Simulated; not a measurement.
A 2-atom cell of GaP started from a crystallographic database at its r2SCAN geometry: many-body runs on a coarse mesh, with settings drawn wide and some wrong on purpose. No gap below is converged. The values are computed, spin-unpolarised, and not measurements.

The first input:
```yaml
crystal:
  lattice:
    - [0.0, 2.725410193, 2.725410193]
    - [2.725410193, 0.0, 2.725410193]
    - [2.725410193, 2.725410193, 0.0]
  atoms:
    - { symbol: Ga, position: [0.0, 0.0, 0.0] }
    - { symbol: P, position: [0.25, 0.25, 0.25] }
kpoints:
  mp_grid: { grid: [4, 4, 4] }
hamiltonian:
  xc: pbe
scf:
  occupations: { method: fixed }
gw:
  n_empty_bands: 90
  ecut_chi: 60
  qp_bands: [v1, c1]
  qp_kpoints: band_edges
  screening: { model: contour_deformation }
```

**Question.** How does it end?

**Answer.** It runs. The PBE gap over the mesh, 1.63 eV, becomes 1.89 eV, with 99 bands summed and 51 plane waves in the screening.
```
--- G₀W₀: contour deformation, 6 samples at zero and on the imaginary axis and 2 off it, 64 q-points, 90 empty bands' worth ---
    ik  band        ε_KS         Σx   Σc(E_QP)       V_xc       Z   E_QP_lin       E_QP  E_QP is
     0     9      7.1294   -17.3998     1.6926   -15.3961  0.7688     6.8172     6.8183  root
     0    10      8.9472   -10.4874    -4.2001   -15.2508  0.7782     9.5146     9.5105  root
     1     9      6.4624   -16.8937     1.8314   -14.7175  0.7656     6.1161     6.1176  root
     1    10      9.2677    -8.9946    -4.1269   -13.5191  0.7801     9.6673     9.6653  root
     2     9      6.0050   -16.7855     2.0162   -14.3980  0.7619     5.6317     5.6337  root
     2    10      8.7845    -9.1514    -3.9845   -13.4938  0.7831     9.1438     9.1423  root
     3     9      5.4376   -16.3254     2.1061   -13.8085  0.7579     5.0239     5.0268  root
     3    10      9.2862    -7.4159    -3.9932   -11.5854  0.7851     9.4629     9.4625  root
     6     9      4.4342   -16.1283     2.5148   -13.1575  0.7445     3.9745     3.9783  root
     6    10      8.7587    -6.7638    -3.8569   -10.5703  0.7925     8.7084     8.7083  root
```
The points are ik 0 = (0, 0, 0) (Γ), ik 1 = (0, 0, 1/4), ik 2 = (0, 0, -1/2), ik 3 = (0, 1/4, 1/4), ik 6 = (0, -1/2, -1/2); band 9 is the last filled one.

**Question.** And with these blocks in place of the first input's?
```yaml
gw:
  n_empty_bands: 60
  ecut_chi: 2000
  qp_bands: [v1, c1]
  qp_kpoints: band_edges
  screening: { model: contour_deformation }
```

**Answer.** The input is refused before any iteration.
```
Error: memory limit exceeded: the `pass consumer` phase of `gw bands` needs 5.64 GiB against the run's memory maximum of 3.60 GiB; largest carriers: gw stage rest 4.53 GiB, gw screening matrices 1.02 GiB, consumer's unmodelled tail 0.05 GiB, source scf tables 0.02 GiB, held by the process 0.01 GiB; `held by the process` is memory that this process holds beside the run […]
```

**Question.** And with these blocks in place of the first input's?
```yaml
gw:
  n_empty_bands: 2
  ecut_chi: 80
  qp_bands: [v1, c1]
  qp_kpoints: band_edges
  screening: { model: contour_deformation }
```

**Answer.** It runs. The PBE gap over the mesh, 1.63 eV, becomes 2.41 eV, with 11 bands summed and 59 plane waves in the screening.
```
--- G₀W₀: contour deformation, 5 samples at zero and on the imaginary axis and 2 off it, 64 q-points, 2 empty bands' worth ---
    ik  band        ε_KS         Σx   Σc(E_QP)       V_xc       Z   E_QP_lin       E_QP  E_QP is
     0     9      7.1294   -17.3998     2.7688   -15.3961  0.7993     7.8865     7.8945  root
     0    10      8.9472   -10.4874    -2.3304   -15.2508  0.8187    11.4797    11.3803  root
     1     9      6.4624   -16.8937     2.8398   -14.7175  0.7906     7.1192     7.1260  root
     1    10      9.2677    -8.9946    -2.2797   -13.5191  0.8206    11.6055    11.5125  root
     2     9      6.0050   -16.7855     2.9690   -14.3980  0.7827     6.5806     6.5865  root
     2    10      8.7845    -9.1514    -2.2418   -13.4938  0.8202    10.9579    10.8850  root
     3     9      5.4376   -16.3254     3.0059   -13.8085  0.7727     5.9219     5.9266  root
     3    10      9.2862    -7.4159    -2.1828   -11.5854  0.8262    11.3427    11.2729  root
     4     9      5.0876   -16.3015     3.1200   -13.6112  0.7635     5.5128     5.5173  root
     4    10      9.5684    -7.5258    -2.2660   -11.7321  0.8239    11.5840    11.5088  root
     6     9      4.4342   -16.1283     3.3003   -13.1575  0.7456     4.7611     4.7638  root
     6    10      8.7587    -6.7638    -2.2618   -10.5703  0.8272    10.3510    10.3035  root
```
The points are ik 0 = (0, 0, 0) (Γ), ik 1 = (0, 0, 1/4), ik 2 = (0, 0, -1/2), ik 3 = (0, 1/4, 1/4), ik 4 = (0, 1/4, -1/2), ik 6 = (0, -1/2, -1/2); band 9 is the last filled one.

**Question.** And with these blocks in place of the first input's?
```yaml
hamiltonian:
  xc: lda
gw:
  n_empty_bands: 120
  ecut_chi: 150
  qp_bands: [v1, c1]
  qp_kpoints: band_edges
  screening: { model: contour_deformation }
```

**Answer.** It runs. The LDA gap over the mesh, 1.46 eV, becomes 2.03 eV, with 129 bands summed and 169 plane waves in the screening.
```
--- G₀W₀: contour deformation, 7 samples at zero and on the imaginary axis and 2 off it, 64 q-points, 120 empty bands' worth ---
    ik  band        ε_KS         Σx   Σc(E_QP)       V_xc       Z   E_QP_lin       E_QP  E_QP is
     0     9      6.8870   -17.3624     1.3984   -15.5959  0.7624     6.5173     6.5189  root
     0    10      8.4787   -10.6187    -4.5073   -15.7328  0.7725     9.0908     9.0856  root
     1     9      6.2102   -16.8508     1.5450   -14.9268  0.7598     5.8292     5.8311  root
     1    10      8.8484    -9.0609    -4.3693   -13.9256  0.7755     9.3473     9.3438  root
     2     9      5.7503   -16.7506     1.7326   -14.6172  0.7562     5.3473     5.3495  root
     2    10      8.3601    -9.2251    -4.2121   -13.9094  0.7786     8.8353     8.8323  root
     6     9      4.1642   -16.0965     2.2636   -13.3948  0.7403     3.7210     3.7261  root
     6    10      8.3450    -6.8057    -3.9645   -10.9791  0.7894     8.5544     8.5538  root
```
The points are ik 0 = (0, 0, 0) (Γ), ik 1 = (0, 0, 1/4), ik 2 = (0, 0, -1/2), ik 6 = (0, -1/2, -1/2); band 9 is the last filled one.
